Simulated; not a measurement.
Structure: an 8-atom cell of CsLuS2 (P6_3/mmc) from a materials database, at its r2SCAN minimum. It is hexagonal, P6_3/mmc (No. 194); conventional cell a = 3.998 Å, c = 16.040 Å, 27.75 Å³ an atom. Cs has 6 S at 3.46 Å; Lu has 6 S at 2.72 Å; S has 3 Lu at 2.72 Å and 3 Cs at 3.46 Å.

```
Cs Lu S
1.0
     3.99763    0.00000    0.00000
    -1.99882    3.46205    0.00000
     0.00000    0.00000   16.03970
Cs Lu S
2 2 4
Direct
  0.33333 0.66667 0.25000
  0.66667 0.33333 0.75000
  0.00000 0.00000 0.50000
  0.00000 0.00000 0.00000
  0.33333 0.66667 0.91049
  0.66667 0.33333 0.08951
  0.66667 0.33333 0.41049
  0.33333 0.66667 0.58951
```

4 runs of a plane-wave code on this cell differ in the functional (and in the settings that go with it). Levels are in eV from each run's valence top; v1 is the last filled band, c1 the first empty one.

Run A, mean stress +0.8 GPa (compression positive):

| point | v2 | v1 | c1 | c2 |
| --- | --- | --- | --- | --- |
| Γ | 0.00 | 0.00 | 2.87 | 3.26 |
| M | -0.77 | -0.75 | 2.13 | 2.79 |
| K | -1.10 | -1.10 | 3.61 | 3.92 |
| A | 0.00 | 0.00 | 3.09 | 3.09 |
| L | -0.83 | -0.83 | 2.38 | 2.38 |
| H | -1.05 | -1.05 | 3.77 | 3.77 |

Run B, mean stress +0.4 GPa (compression positive):

| point | v2 | v1 | c1 | c2 |
| --- | --- | --- | --- | --- |
| Γ | 0.00 | 0.00 | 4.57 | 4.94 |
| M | -0.88 | -0.85 | 3.78 | 4.53 |
| K | -1.20 | -1.20 | 5.38 | 5.76 |
| A | 0.00 | 0.00 | 4.78 | 4.78 |
| L | -0.94 | -0.94 | 4.06 | 4.06 |
| H | -1.15 | -1.15 | 5.57 | 5.57 |

Run C, mean stress 0.0 GPa (compression positive):

| point | v2 | v1 | c1 | c2 |
| --- | --- | --- | --- | --- |
| Γ | 0.00 | 0.00 | 3.38 | 3.71 |
| M | -0.80 | -0.77 | 2.51 | 3.20 |
| K | -1.11 | -1.11 | 4.04 | 4.35 |
| A | 0.00 | 0.00 | 3.56 | 3.56 |
| L | -0.86 | -0.86 | 2.77 | 2.77 |
| H | -1.07 | -1.07 | 4.20 | 4.20 |

Run D, mean stress +0.5 GPa (compression positive):

| point | v2 | v1 | c1 | c2 |
| --- | --- | --- | --- | --- |
| Γ | 0.00 | 0.00 | 3.88 | 4.24 |
| M | -0.86 | -0.83 | 3.09 | 3.82 |
| K | -1.17 | -1.17 | 4.67 | 5.04 |
| A | 0.00 | 0.00 | 4.08 | 4.08 |
| L | -0.92 | -0.92 | 3.36 | 3.36 |
| H | -1.12 | -1.12 | 4.86 | 4.86 |

Problem. Match the runs to PBE, r2SCAN, HSE06, PBE0.

Solution. A is PBE, B is PBE0, C is r2SCAN, D is HSE06. In order of the gap: PBE 2.13, r2SCAN 2.51, HSE06 3.09, PBE0 3.78 eV. The stress vanishes for r2SCAN, which relaxed the cell.

Calculated for a static, non-magnetic cell.

The runs are scalar-relativistic, without spin-orbit coupling.

The stress of a hybrid is loosely converged in these runs.

The meshes of the hybrids are coarse, so their gaps aren't converged to the digits shown.

Wall-clock times with 8 atoms in the input: PBE band structure, 16 s; PBE relaxation, 17 s; r2SCAN single point, 21 s; r2SCAN relaxation, 30 s; PBE0 single point, 5.1 min; HSE06 single point, 5.2 min. They ran on 4 threads of Arm Neoverse V1. Launch command: `dft run input.yaml --threads 4 --pin off --max-ram 5529MiB --backend cpu --events-out ev --progress --plain --runs-dir out`. Each time covers all that its run computed. The hosts were shared, and the program was a development build.
